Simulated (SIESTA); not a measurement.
A run of SIESTA 5.4.2 is set up as follows.

File Te2Pd.fdf:

```
SystemName                      Merenskyite
SystemLabel                     Te2Pd
NumberOfSpecies                 2
NumberOfAtoms                   3
%block ChemicalSpeciesLabel
  1  52 Te
  2  46 Pd
%endblock ChemicalSpeciesLabel

LatticeConstant                 1.0 Ang
%block LatticeVectors
     4.0365000000     0.0000000000     0.0000000000
    -2.0182500000     3.4957115424     0.0000000000
     0.0000000000     0.0000000000     5.1262000000
%endblock LatticeVectors
AtomicCoordinatesFormat         Fractional
%block AtomicCoordinatesAndAtomicSpecies
     0.6666666667     0.3333333333     0.7500000000  1  Te
     0.3333333333     0.6666666667     0.2500000000  1  Te
     0.0000000000     0.0000000000     0.0000000000  2  Pd
%endblock AtomicCoordinatesAndAtomicSpecies

%block kgrid.MonkhorstPack
    8   0   0  0.0
    0   8   0  0.0
    0   0   5  0.0
%endblock kgrid.MonkhorstPack
XC.Functional                   GGA
XC.Authors                      PBEsol
PAO.BasisSize                   DZP
PAO.EnergyShift                 0.003 Ry
Mesh.Cutoff                     800 Ry
OccupationFunction              FD
ElectronicTemperature           0.05 eV
MaxSCFIterations                120
SCF.MustConverge                false
SCF.Mixer.Method                Pulay
SCF.Mixer.Weight                0.25
SCF.Mixer.History               8
SCF.DM.Tolerance                5.0e-05
SCF.H.Tolerance                 1.0e-03 eV
WriteForces                     true
Charge.Mulliken                 end
BandLinesScale                  ReciprocalLatticeVectors
%block BandLines
    1    0.000000   0.000000   0.000000  \Gamma
   11    0.500000   0.000000   0.000000  M
    6    0.333333   0.333333   0.000000  K
   12    0.000000   0.000000   0.000000  \Gamma
    7    0.000000   0.000000   0.500000  A
   11    0.500000   0.000000   0.500000  L
    6    0.333333   0.333333   0.500000  H
   12    0.000000   0.000000   0.500000  A
    1    0.500000   0.000000   0.500000  L
    7    0.500000   0.000000   0.000000  M
    1    0.333333   0.333333   0.000000  K
    7    0.333333   0.333333   0.500000  H
%endblock BandLines
%block PAO.Basis
  Te 4
  n=5 0 2
    5.613 0.000
  n=5 1 2
    7.253 0.000
  n=4 2 2
    3.260 0.000
  n=5 2 1
    7.253
  Pd 5
  n=4 0 2
    2.827 0.000
  n=5 0 2
    8.651 0.000
  n=4 1 2
    3.241 0.000
  n=5 1 1
    8.651
  n=4 2 2
    5.842 0.000
%endblock PAO.Basis
```

Potentials or basis: PseudoDojo 0.4 standard (PBEsol files), DZP (energy shift 0.003 Ry; two zetas on semicore shells).

Run with:

```sh
$ siesta < Te2Pd.fdf > Te2Pd.out 2>&1
```

**Question.** Predict the band gap on the k mesh.

**Answer.** None (metal or under the smearing width).

**Question.** Predict the largest force.

**Answer.** 1.171 eV/Å.

Stress tensor (GPa, compression positive):
```
5.40 0.00 0.00
0.00 5.40 0.00
0.00 0.00 4.84
```

Caveat: spin-orbit coupling is left out, which moves the levels of the heavy elements; the cell's inner coordinates are idealised or old, which leaves forces on the atoms; the basis of atomic orbitals isn't converged, which shifts pressures, moduli and gaps.

Cost: the PBEsol band structure behind this (3 atoms in its input) took 3 min on one thread of Intel Xeon at 2.5 GHz (Skylake/Cascade Lake). The host was shared with other jobs, which can slow a run.
